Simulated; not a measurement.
# Energy ranking of Mn₃B₄ structures

All numbers below come from DFT PBE, scalar-relativistic, plane waves, PAW. All cells share a 420 eV cutoff and Γ-centred k meshes spaced at most about 0.3 Å⁻¹ (about 0.25 or finer for metals, 2π included). Spin is collinear in cells that carry moments; the others ran without spin or lost their moments.

Energies over the elements count from the elements' standard structures at the same level, with no fitted energy shifts.

These are static total energies at zero pressure. Larger cells and other orderings weren't all tried, so the list isn't exhaustive. The magnetic state reached may not be the lowest.

Invented guesses and database cells were relaxed alike, and ends that match in structure, energy and magnetic state were merged. ΔE counts from the first row. Coordination counts B atoms around Mn (those within 1.25 times the shortest such distance or 1.15 times the sum of covalent radii; a slash parts the counts of unlike sites). The ends were matched against large subsets of the Crystallography Open Database and the Materials Project, so a missing match doesn't prove that a structure is unreported.

```json
{"#": "1", "reached from": "a cell as deposited in COD", "type and space group": "Immm (No. 71)", "atoms": "7", "Å³/atom": "8.0", "coordination": "Mn 7/12", "ΔE (meV/atom)": "0", "gap on mesh (eV)": "0.00", "moments": "parallel, 1.7 μB", "in databases": "COD"}
{"#": "2", "reached from": "a cell proposed by chemical analogy", "type and space group": "P6_3/mmc (No. 194)", "atoms": "14", "Å³/atom": "8.1", "coordination": "Mn 6/12", "ΔE (meV/atom)": "184", "gap on mesh (eV)": "0.00", "moments": "none", "in databases": "no match"}
{"#": "3", "reached from": "a cell proposed by chemical analogy", "type and space group": "I-43d (No. 220)", "atoms": "14", "Å³/atom": "8.0", "coordination": "Mn 8", "ΔE (meV/atom)": "449", "gap on mesh (eV)": "0.00", "moments": "parallel, 0.4 μB", "in databases": "no match"}
```

The lowest: Space group Immm (No. 71), orthorhombic, a = 2.954 Å, b = 2.969 Å, c = 12.763 Å. Mn on a site of symmetry mm2 is surrounded by 7 B at 2.13–2.18 Å; Mn on a site of symmetry mmm is surrounded by 12 B at 2.26–2.35 Å; around B on its first site lie 3 B at 1.71–1.76 Å, 2 Mn at 2.13 Å and 4 Mn at 2.26 Å; B on its second site has 2 B at 1.76 Å, 5 Mn at 2.17–2.18 Å and 2 Mn at 2.35 Å. Its energy over the elements is −0.40 eV/atom. It is a structure that the Crystallography Open Database (COD) lists.

```yaml
crystal:
  lattice:
    - [-1.47715, 1.48450, 6.38137]
    - [1.47715, -1.48450, 6.38137]
    - [1.47715, 1.48450, -6.38137]
  atoms:
    - { symbol: Mn, position: [0.31363, 0.31363, 0.00000] }
    - { symbol: Mn, position: [0.68637, 0.68637, 0.00000] }
    - { symbol: Mn, position: [0.50000, 0.00000, 0.50000] }
    - { symbol: B, position: [0.06716, 0.56716, 0.50000] }
    - { symbol: B, position: [0.93284, 0.43284, 0.50000] }
    - { symbol: B, position: [0.14253, 0.14253, 0.00000] }
    - { symbol: B, position: [0.85747, 0.85747, 0.00000] }
```

The second: Space group P6_3/mmc (No. 194), hexagonal, a = 2.967 Å, c = 14.894 Å. Mn on a site of symmetry -6m2 has 12 B at 2.24–2.26 Å; Mn on a site of symmetry 3m is surrounded by 6 B at 2.09–2.10 Å; around B on its first site lie 3 B at 1.71 Å, 3 Mn at 2.10 Å and 3 Mn at 2.24 Å; B on its second site has 3 B at 1.71 Å, 3 Mn at 2.09 Å and 3 Mn at 2.26 Å. Counting B atoms around Mn, the first has Mn 7/12 and the second has Mn 6/12. The first holds B–B chains (shortest 1.71 Å); the second holds B–B nets (shortest 1.71 Å). Cells relaxed within their symmetry can be saddle points. Some structure types and database cells were kept out of the candidates from the start, so a known form may be missing.
